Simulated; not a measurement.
## B2W: band structure with PBEsol

The system is B2W.

```
W B
1.0
     3.02000    0.00000    0.00000
    -1.51000    2.61540    0.00000
     0.00000    0.00000    3.05000
W B
1 2
Cartesian
  0.0000 0.0000 0.0000
  1.5100 0.8718 1.5250
  0.0000 1.7436 1.5250
```

```json
{"Program": "unnamed code", "Task": "band structure", "Functional": "PBEsol", "Potentials or basis": "all-electron PAW datasets made for the crystal", "Cutoff": "400 eV (chosen from the basis error)", "k mesh": "10 × 10 × 9", "Occupations": "fermi-dirac, width 0.05 eV", "Spin": "no spin polarisation"}
```

```yaml
Pressure: 29.6 GPa
Band_gap_along_the_path: none (metal or under the smearing width)
```

Stress tensor (GPa, compression positive):
```
24.70  0.00  0.00
 0.00 24.70  0.00
 0.00  0.00 39.31
```

Levels at the corners of the path, in eV from the Fermi level:
```tsv
point	band 2	band 3	band 4	band 5	band 6	band 7	band 8	band 9	band 10
Γ	-6.29	-6.29	-6.22	-3.72	0.38	0.38	3.37	3.37	3.48
M	-11.27	-6.44	-6.43	-5.50	-0.65	1.43	1.51	2.31	5.72
K	-10.74	-10.74	-4.91	-4.91	-0.98	-0.98	-0.53	7.78	7.78
Γ	-6.29	-6.29	-6.22	-3.72	0.38	0.38	3.37	3.37	3.48
A	-11.50	-3.72	-3.72	-2.96	-2.96	-2.71	-2.71	0.78	3.31
L	-9.33	-8.18	-8.05	-5.08	2.07	2.12	3.23	5.16	5.46
H	-11.88	-7.42	-6.20	-6.20	1.78	3.52	4.94	4.94	5.01
A	-11.50	-3.72	-3.72	-2.96	-2.96	-2.71	-2.71	0.78	3.31
```

It took 13 s on 2 threads of Arm Neoverse V2 (shared host), peak memory 0.62 GiB.

Caveat: the pressure on the cell as given is tens of GPa; spin-orbit coupling is left out, which moves the levels of the heavy elements.
